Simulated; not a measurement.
The guess for Hf3Te2 was made by a generator: random cell by space group and Wyckoff sites (P31m, No. 157). Its size is a rough estimate.

```xyz
5
Lattice="4.4124 0.0000 0.0000 -2.2062 3.8213 0.0000 0.0000 0.0000 8.9508" Properties=species:S:1:pos:R:3 pbc="T T T"
Hf    2.5024    0.0000    3.5090
Hf   -1.2512    2.1671    3.5090
Hf    0.9550    1.6541    3.5090
Te    0.0000    2.5475    8.8376
Te    2.2062    1.2738    8.8376
```

Computed with an electronic-structure code, DFT PBE, scalar-relativistic, plane waves, PAW. Cutoff 420 eV, Gaussian smearing, Γ-centred meshes. Cell and atoms relax first on a coarse mesh and then on a finer one. In between, the cell is made exact in the group found at 0.06 Å. In metals the finer mesh still leaves noise of several meV/atom or more. The steps can't lower the symmetry of their start. No spin polarisation.

A guess keeps its type if space group and coordination stay and the shape of the cell changes little (axis ratios within about 15 %, angles within 6°); the volume may change.

**Question.** Does this structure survive the relaxation?

**Answer.** It doesn't keep its type. The symmetry goes from P31m (No. 157) to P-62m (No. 189). The volume per atom shrinks by 17.0 %, from 30.2 to 25.1 Å³. The shortest distance goes from 2.27 Å (Hf–Hf) to 2.90 Å (Hf–Te). Counting neighbours within 15 % of an atom's shortest distance, the start has Hf 4, Te 3 and the end Hf 6, Te 6. In detail, at the end around Hf lie 4 Te at 2.90 Å and 2 Hf at 3.13 Å; Te has 6 Hf at 2.90 Å.

```cif
data_structure
_symmetry_space_group_name_H-M 'P 1'
_symmetry_Int_Tables_number 1
_cell_length_a 6.1710
_cell_length_b 6.1710
_cell_length_c 3.7980
_cell_angle_alpha 90.000
_cell_angle_beta 90.000
_cell_angle_gamma 120.000
_cell_volume 125.25
loop_
_atom_site_label
_atom_site_type_symbol
_atom_site_fract_x
_atom_site_fract_y
_atom_site_fract_z
_atom_site_occupancy
Hf1 Hf 0.70680 0.00000 0.00000 1
Hf2 Hf 0.00000 0.70680 0.00000 1
Hf3 Hf 0.29320 0.29320 0.00000 1
Te1 Te 0.33333 0.66667 0.50000 1
Te2 Te 0.66667 0.33333 0.50000 1
```

The last run used a 6×6×10 mesh (in the run's order of axes) for its 5-atom cell and Gaussian smearing of 0.10 eV. These runs have no spin–orbit coupling, which can matter for Hf and Te. A structure relaxed within its symmetry needn't be a true minimum. Another cell of Hf3Te2 relaxed alike, in I4/mmm (a Materials Project cell), lies 0.42 eV/atom lower, so this cell isn't the stable form at this level.

Wall-clock times with 5 atoms in the input, where recorded: PBE single point, 7.5 s; PBE cell relaxation (4 runs), 16 s to 7 min each. They ran on one thread of Intel Xeon 6975P-C (Granite Rapids). Launch command: `dft run input.yaml --threads 1 --pin off --max-ram 2560MiB --backend cpu --events-out ev --progress --plain --runs-dir out`. The times give a sense of scale, and aren't a controlled comparison. The hosts were shared, and the program was a development build.
